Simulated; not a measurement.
## Two inputs for Rb3YP2O8

Cell: a computed structure from the Materials Project (it need not be an observed phase).

Space group P-3m1 (No. 164); a = 5.6978, c = 8.0443 Å, γ = 120.00°.

| site | Wyckoff | site symmetry | x | y | z |
| --- | --- | --- | --- | --- | --- |
| Rb1 | 2d | 3m. | 0.3333 | 0.6667 | 0.7484 |
| Rb3 | 1a | -3m. | 0.0000 | 0.0000 | 0.0000 |
| Y | 1b | -3m. | 0.0000 | 0.0000 | 0.5000 |
| P | 2d | 3m. | 0.3333 | 0.6667 | 0.2727 |
| O7 | 2d | 3m. | 0.3333 | 0.6667 | 0.0850 |
| O9 | 6i | .m. | 0.1860 | 0.8140 | 0.3397 |

One atom of each set is listed.

Reference run. All values are calculated (DFT, PBE, plane waves and PAW, scalar-relativistic, 420 eV cutoff, Γ-centred 4×4×3 k-points, Fermi–Dirac smearing 0.02 eV), not measured.

Problem. The input is changed as follows: `basis.ecutrho_ratio`: not typed → 9; `scf.occupations.method`: fermi_dirac → cold; `scf.occupations.width`: 0.02 → 0.01; `kpoints.mp_grid.grid`: [4, 4, 3] → [3, 3, 2]. What happens to V_zz (10²¹ V/m²) and η?

Solution. 

| site | V_zz reference | η reference | V_zz changed | η changed |
| --- | --- | --- | --- | --- |
| Rb1 | 0.13 | 0.00 | 0.13 | 0.00 |
| Rb3 | 0.35 | 0.00 | 0.34 | 0.00 |
| Y | 2.72 | 0.00 | 2.72 | 0.00 |
| P | -2.48 | 0.00 | -2.48 | 0.00 |
| O7 | 7.23 | 0.00 | 7.23 | 0.00 |
| O9 | 8.51 | 0.02 | 8.52 | 0.02 |

No V_zz moves by more than 0.01. The gap of 4.9 eV is far wider than the smearing, so the levels stay full or empty whatever the smearing's form; with a small gap this would fail. SCF iterations: 8 and 8. In the changed run the k-mesh is coarser than the standard one, yet the gradients stay close to the reference.

On the reference run: The largest force is 0.8 eV/Å, so the atoms aren't at the calculated equilibrium and relaxing them would move these values. Without spin–orbit coupling (the program notes it for Rb and Y) the gradients can shift by some per cent, and by up to a factor of two, as the program warns.

Of two timed runs behind this (inputs of 14 atoms), the shorter took 20 s of wall time and the longer 24 s, on one thread of Arm Neoverse N1. Launch command: `dft run input.yaml --threads 1 --pin off --max-ram 2560MiB --backend cpu --events-out ev --progress --plain --runs-dir out`. The hosts were shared with other jobs. The program was a development build.
